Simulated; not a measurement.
# Stress against strain in CdTe

```
CELL_PARAMETERS angstrom
4.62467 0.00000 0.00000
-2.31233 4.00508 0.00000
0.00000 0.00000 10.49998
ATOMIC_POSITIONS crystal
Cd 0.00000 0.49363 0.66667
Cd 0.50637 0.50637 0.00000
Cd 0.49363 0.00000 0.33333
Te 0.00000 0.49712 0.16667
Te 0.50288 0.50288 0.50000
Te 0.49712 0.00000 0.83333
```

Atom numbers follow the list: Cd1, Cd2, Cd3, Te4, Te5, Te6.

Structure from Materials Project entry mp-1492 (possibly hypothetical), not relaxed further.

Spin–orbit coupling is left out, though it moves levels of the heavy atoms by tenths of an eV or more.

Theory: DFT, PBEsol, all-electron LAPW, scalar-relativistic.

The runs use a Γ-centred 9×9×4 k mesh, Fermi–Dirac smearing of 0.03 eV, basis error target 0.5 meV/atom, no spin polarisation.

The strain is applied along the Cartesian axes of the cell as listed (the other components stay zero). Fractional coordinates are held (clamped ions).

σ is the change of stress from the unstrained cell, whose pressure is -2.67 GPa (positive in compression); in σ tension is positive, so slopes are stress–strain coefficients at that pressure. In a metal the k mesh adds noise.

Only quantities that a quadratic follows smoothly over the whole series are listed; rougher ones are left out.

```csv
εzz,σzz (GPa),σxx (GPa)
-0.0300,-1.83,-0.87
-0.0200,-1.20,-0.56
-0.0100,-0.59,-0.27
0.0000,0.00,0.00
0.0100,0.57,0.25
0.0300,1.64,0.68
```

Fit the series and read off the stiffness at zero strain.

Least-squares fits y = p0 + p1 x + p2 x² to the rows give σzz (GPa): p1 = 57.9, p2 = -110; σxx (GPa): p1 = 25.9, p2 = -110. So C33 = 58 GPa and C13 = 26 GPa, for these axes.

One run, at εzz = 0.0200, is withheld. Predict its row.

The fits give 1.12, 0.47; the run gave 1.11, 0.47.

Cost: 7 timed runs behind this (inputs of 6 atoms) needed 1.8 to 3 min of wall time each (median 2.1 min), on 2 threads of various Arm Neoverse and Intel Xeon processors. Launch command: `dft run input.yaml --threads 2 --pin off --max-ram 8192MiB --backend cpu --events-out ev --progress --plain --runs-dir out`. The hosts were shared, so the times are rough. The program was a development build.
